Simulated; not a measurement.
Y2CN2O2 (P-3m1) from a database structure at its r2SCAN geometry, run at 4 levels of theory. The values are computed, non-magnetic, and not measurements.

The PBE+SOC input:
```yaml
crystal:
  lattice:
    - [3.7074137325, 0.0, 0.0]
    - [-1.8537068662, 3.2107144747, 0.0]
    - [0.0, 0.0, 8.181201949]
  atoms:
    - { symbol: "Y", position: [0.3333333333, 0.6666666667, 0.6774354032] }
    - { symbol: "Y", position: [0.6666666667, 0.3333333333, 0.3225645968] }
    - { symbol: C, position: [0.0, 0.0, 0.0] }
    - { symbol: "N", position: [0.0, 0.0, 0.1499592141] }
    - { symbol: "N", position: [0.0, 0.0, 0.8500407859] }
    - { symbol: O, position: [0.3333333333, 0.6666666667, 0.3967287494] }
    - { symbol: O, position: [0.6666666667, 0.3333333333, 0.6032712506] }
kpoints:
  mp_grid: { grid: [12, 12, 4] }
  band_path:
    path:
      - [0.0, 0.0, 0.0]
      - [0.5, 0.0, 0.0]
      - [0.3333333333, 0.3333333333, 0.0]
      - [0.0, 0.0, 0.5]
      - [0.5, 0.0, 0.5]
      - [0.3333333333, 0.3333333333, 0.5]
      - [-0.0625, 0.0, 0.088542]
    npoints: 1
hamiltonian:
  xc: pbe
scf:
  occupations: { method: fixed }
  n_extra_bands: 10
magnetization:
  noncollinear: true
  spin_orbit: true
output:
  forces: true
  stress: true
  eigenvalues: true
```

Main results, then, where recorded, the levels near the gap in eV from the Fermi energy (columns number the bands from 0), one row a point of the path (Γ, M, K, A, L, H, (-0.062, 0, 0.089)):
```
Crystal: 7 atoms, lattice volume = 97.385 Å³
Symmetry: 12 space group operations + 12 with time reversal
Magnetic group: BNS 164.86 (UNI 1316)
```
```
Basis set: ecut = 420 eV, 1911 PW (Γ)
k-points: 69 of 576
SCF 1 converged in 9 iterations: F = -9862.875467 eV  dr2 = 7.63e-8
Free energy (F): -9862.875467 eV
Fermi energy:    7.325663 eV
--- Forces (eV/Å), atoms counted from 1 ---
  atom   1  Y       0.00000      0.00000      0.05310
  atom   2  Y       0.00000      0.00000    -0.05310
  atom   3  C       0.00000      0.00000      0.00000
  atom   4  N       0.00000      0.00000      0.57363
  atom   5  N       0.00000      0.00000    -0.57363
  atom   6  O       0.00000      0.00000    -0.01765
  atom   7  O       0.00000      0.00000      0.01765
--- Stress (GPa, compression-positive) ---
        1.800063       0.000000       0.000000
        0.000000       1.800063       0.000000
        0.000000       0.000000       3.874631
  P = ⅓ Tr σ = 2.4916 GPa (24.916 kbar)
```
```tsv
band_42	band_43	band_44	band_45	band_46	band_47	band_48	band_49	band_50	band_51	band_52	band_53
-0.721	-0.721	-0.033	-0.033	0.000	0.000	4.034	4.034	5.291	5.291	5.530	5.530
-1.088	-1.088	-0.572	-0.572	-0.337	-0.337	4.742	4.742	5.181	5.181	5.506	5.506
-0.831	-0.831	-0.491	-0.491	-0.488	-0.488	4.183	4.183	5.415	5.415	5.431	5.431
-0.848	-0.848	-0.049	-0.049	-0.023	-0.023	4.208	4.208	5.380	5.380	5.540	5.540
-1.068	-1.068	-0.828	-0.828	-0.524	-0.524	4.782	4.782	5.593	5.593	5.705	5.705
-0.833	-0.833	-0.725	-0.725	-0.721	-0.721	4.250	4.250	5.581	5.581	5.700	5.700
-0.814	-0.814	-0.065	-0.065	0.000	0.000	4.129	4.129	5.176	5.176	5.453	5.453
```

With PBE+SOC the gap is 4.03 eV and direct, at Γ.

r2SCAN. Against the first input these blocks differ (the band path and keys that only write files left aside):
```yaml
hamiltonian:
  xc: r2scan
scf:
  occupations: { method: fixed }
  n_extra_bands: 5
```
(magnetization left out)

```
Basis set: ecut = 500 eV, 2465 PW (Γ)
k-points: 69 of 576
SCF 1 converged in 7 iterations: F = -9889.546531 eV  dr2 = 9.39e-8
Free energy (F): -9889.546531 eV
Fermi energy:    7.022985 eV
--- Forces (eV/Å), atoms counted from 1 ---
  atom   1  Y       0.00000      0.00000    -0.00206
  atom   2  Y       0.00000      0.00000      0.00206
  atom   3  C       0.00000      0.00000      0.00000
  atom   4  N       0.00000      0.00000    -0.00105
  atom   5  N       0.00000      0.00000      0.00105
  atom   6  O       0.00000      0.00000    -0.00126
  atom   7  O       0.00000      0.00000      0.00126
--- Stress (GPa, compression-positive) ---
        0.013612       0.000000       0.000000
        0.000000       0.013612       0.000000
        0.000000       0.000000      -0.029466
  P = ⅓ Tr σ = -0.0007 GPa (-0.007 kbar)
```
```tsv
band_21	band_22	band_23	band_24	band_25	band_26
-0.743	-0.001	-0.001	4.383	5.759	6.113
-1.103	-0.559	-0.336	5.219	5.715	6.069
-0.842	-0.489	-0.489	4.639	5.986	5.986
-0.867	-0.020	-0.020	4.558	5.845	6.126
-1.093	-0.829	-0.515	5.261	6.156	6.216
-0.847	-0.715	-0.715	4.711	6.113	6.244
-0.835	-0.045	0.010	4.482	5.676	6.006
```

The r2SCAN gap is indirect, 4.37 eV (k = (-0.062, 0, 0.089) to Γ), below the direct gap of 4.38 eV at Γ. Least and direct gap differ so little that the kind isn't settled. The mean stress is close to zero (0.00 GPa).

HSE06. Against the first input these blocks differ (the band path and keys that only write files left aside):
```yaml
kpoints:
  mp_grid: { grid: [6, 6, 2] }
hamiltonian:
  xc: hse06
scf:
  occupations: { method: fixed }
  n_extra_bands: 5
```
(magnetization left out)

```
Basis set: ecut = 420 eV, 1911 PW (Γ)
k-points: 14 of 72
SCF 1 stopped early in 3 iterations: F = -9861.420022 eV  dr2 = 2.75e-4
Exchange kernel: α = 0.2500, screened, ω = 0.2079 Å⁻¹, Wigner–Seitz truncation, v(0) = 1043.0658 eV·Å³, q-mesh 6×6×2
SCF 2 stopped early in 8 iterations: F = -9866.050181 eV  dr2 = 6.64e-7
hybrid outer 1: dexx = +2.614e-2 eV, tail = 3.38e-5 eV
SCF 3 converged in 4 iterations: F = -9866.050212 eV  dr2 = 6.39e-9
hybrid outer 2: dexx = +5.269e-7 eV, tail = 2.41e-8 eV, Δε = 9.94e-4 eV, ΔF = 3.62e-3 eV/Å
SCF 4 converged in 2 iterations: F = -9866.050213 eV  dr2 = 6.36e-10
hybrid outer 3: dexx = +9.098e-10 eV, tail = 1.36e-9 eV, Δε = 7.36e-5 eV, ΔF = 2.11e-4 eV/Å
Free energy (F): -9866.050213 eV
Fermi energy:    6.473481 eV
--- Forces (eV/Å), atoms counted from 1 ---
  atom   1  Y       0.00000      0.00000    -0.13089
  atom   2  Y       0.00000      0.00000      0.13089
  atom   3  C       0.00000      0.00000      0.00000
  atom   4  N       0.00000      0.00000    -0.40636
  atom   5  N       0.00000      0.00000      0.40636
  atom   6  O       0.00000      0.00000    -0.03245
  atom   7  O       0.00000      0.00000      0.03245
--- Stress (GPa, compression-positive) ---
       -0.444882       0.000000       0.000000
        0.000000      -0.444882       0.000000
        0.000000       0.000000      -2.315930
  P = ⅓ Tr σ = -1.0686 GPa (-10.686 kbar)
```
```tsv
band_21	band_22	band_23	band_24	band_25	band_26
-0.922	0.000	0.000	5.212	6.637	7.084
-1.288	-0.580	-0.408	6.146	6.646	7.000
-1.020	-0.536	-0.536	5.584	6.905	6.905
-1.044	-0.016	-0.016	5.396	6.718	7.088
-1.281	-0.899	-0.538	6.206	7.098	7.162
-1.026	-0.766	-0.766	5.655	7.125	7.197
-1.013	-0.044	0.004	5.314	6.567	6.952
```

HSE06 gives an indirect gap of 5.207 eV, from k = (-0.062, 0, 0.089) to Γ; the least direct gap is 5.212 eV at Γ. Least and direct gap differ so little that the kind isn't settled. The mean pressure at these positions is -1.1 GPa, compression counted positive. The stress of a hybrid is loosely converged here.

**Question.** Another run on the same cell gave
```
Basis set: ecut = 420 eV, 1911 PW (Γ)
k-points: 14 of 72
SCF 1 stopped early in 3 iterations: F = -9861.418164 eV  dr2 = 2.73e-4
SCF 2 stopped early in 7 iterations: F = -9865.963826 eV  dr2 = 6.26e-6
hybrid outer 1: dexx = +3.466e-2 eV, tail = 5.14e-5 eV
SCF 3 converged in 6 iterations: F = -9865.963989 eV  dr2 = 2.66e-10
hybrid outer 2: dexx = +1.301e-6 eV, tail = 1.91e-8 eV, Δε = 2.85e-3 eV, ΔF = 1.31e-2 eV/Å
SCF 4 converged in 2 iterations: F = -9865.963989 eV  dr2 = 1.00e-10
hybrid outer 3: dexx = +6.563e-10 eV, tail = 2.23e-10 eV, Δε = 4.46e-5 eV, ΔF = 2.08e-4 eV/Å
Free energy (F): -9865.963989 eV
Fermi energy:    6.087661 eV
--- Forces (eV/Å), atoms counted from 1 ---
  atom   1  Y       0.00000      0.00000    -0.12342
  atom   2  Y       0.00000      0.00000      0.12342
  atom   3  C       0.00000      0.00000      0.00000
  atom   4  N       0.00000      0.00000    -0.42612
  atom   5  N       0.00000      0.00000      0.42612
  atom   6  O       0.00000      0.00000    -0.03427
  atom   7  O       0.00000      0.00000      0.03427
--- Stress (GPa, compression-positive) ---
       -0.439140       0.000000       0.000000
        0.000000      -0.439140       0.000000
        0.000000       0.000000      -2.370256
  P = ⅓ Tr σ = -1.0828 GPa (-10.828 kbar)
```
```tsv
band_21	band_22	band_23	band_24	band_25	band_26
-0.930	0.000	0.000	5.945	7.358	7.851
-1.298	-0.589	-0.415	6.897	7.404	7.765
-1.032	-0.544	-0.544	6.331	7.667	7.667
-1.053	-0.016	-0.016	6.135	7.443	7.853
-1.291	-0.911	-0.545	6.959	7.863	7.921
-1.038	-0.777	-0.777	6.402	7.886	7.963
-1.022	-0.046	0.005	6.049	7.296	7.711
```
Which level of theory gave it?

**Answer.** It is PBE0, judged by the exchange loop and the size of the gap (a near hybrid could fit too), on 6×6×2; the blocks that differ from the first input, but for the band path:
```yaml
kpoints:
  mp_grid: { grid: [6, 6, 2] }
hamiltonian:
  xc: pbe0
scf:
  occupations: { method: fixed }
  n_extra_bands: 5
```
(magnetization left out)
With PBE0 the valence top lies at k = (-0.062, 0, 0.089) and the conduction bottom at Γ, 5.94 eV higher; the smallest vertical gap, at Γ, is 5.95 eV. Least and direct gap differ so little that the kind isn't settled. The mean pressure at these positions is -1.1 GPa, compression counted positive. The stress of a hybrid is loosely converged here.

Small level splittings and stresses of the hybrids carry the error of their coarser meshes.

Totals of different functionals, or with and without spin-orbit coupling, can't be compared.

Only the levels marked +SOC include spin-orbit coupling.

Time and hardware: 7 timed runs behind this (inputs of 7 atoms) took 5.3 to 72 s of wall time each (median 31 s), on 4 threads of Arm Neoverse V1. Of these: PBE band structure, 5.3 s; r2SCAN single point, 8.6 s; PBE relaxation, 27 s; r2SCAN relaxation, 45 s; PBE0 single point, 71 s; HSE06 single point, 72 s. Launch command: `dft run input.yaml --threads 4 --pin off --max-ram 5529MiB --backend cpu --events-out ev --progress --plain --runs-dir out`. This isn't a like-for-like benchmark. The hosts were shared with other jobs. The program was a development build.
